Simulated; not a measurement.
ScAl: a faulty run and its cure

The input below was meant for crystalline ScAl, with PBE, plane waves and PAW.

```yaml
crystal:
  lattice:
    - [3.37034897, 0.0, 0.0]
    - [0.0, 3.37034897, 0.0]
    - [0.0, 0.0, 3.37034897]
  atoms:
    - { symbol: Sc, position: [0.5, 0.5, 0.5], spin: 2.0 }
    - { symbol: Al, position: [0.0, 0.0, 0.0] }
basis:
  ecutwfc: 420
kpoints:
  mp_grid: { grid: [12, 12, 12] }
hamiltonian:
  xc: pbe
scf:
  occupations: { method: gaussian, width: 0.1 }
output:
  forces: true
  stress: true
  eigenvalues: true
  populations: true
magnetization:
  spin_polarized: false
```

Command:

```bash
dft run input.yaml --threads 1 --pin off --max-ram 2560MiB --backend cpu --events-out ev --progress --plain --runs-dir out
```

From the log:

```text
Error: inconsistent input (magnetization.spin_polarized): false but per-atom `spin:`, `per_species`, `initial_magnetization`, `magnetic_field`, or `spin_locking` is set
```

Task: What is wrong, and how is it cured?

Result: The fault is starting moments without spin polarisation. Moments need two spin channels. The cure is the moments removed, as this run is meant to be without spin (a magnetic crystal would need spin polarisation switched on instead).

Mended input, as a difference:

```diff
 crystal:
   atoms:
-    - { symbol: Sc, position: [0.5, 0.5, 0.5], spin: 2.0 }
+    - { symbol: Sc, position: [0.5, 0.5, 0.5] }
-magnetization:
-  spin_polarized: false
```

Result of the mended run: a pressure of 0.59 GPa, no gap.

The mended run took 2.8 s on 1 thread of Arm Neoverse V1, on a shared host, peak memory 0.32 GiB.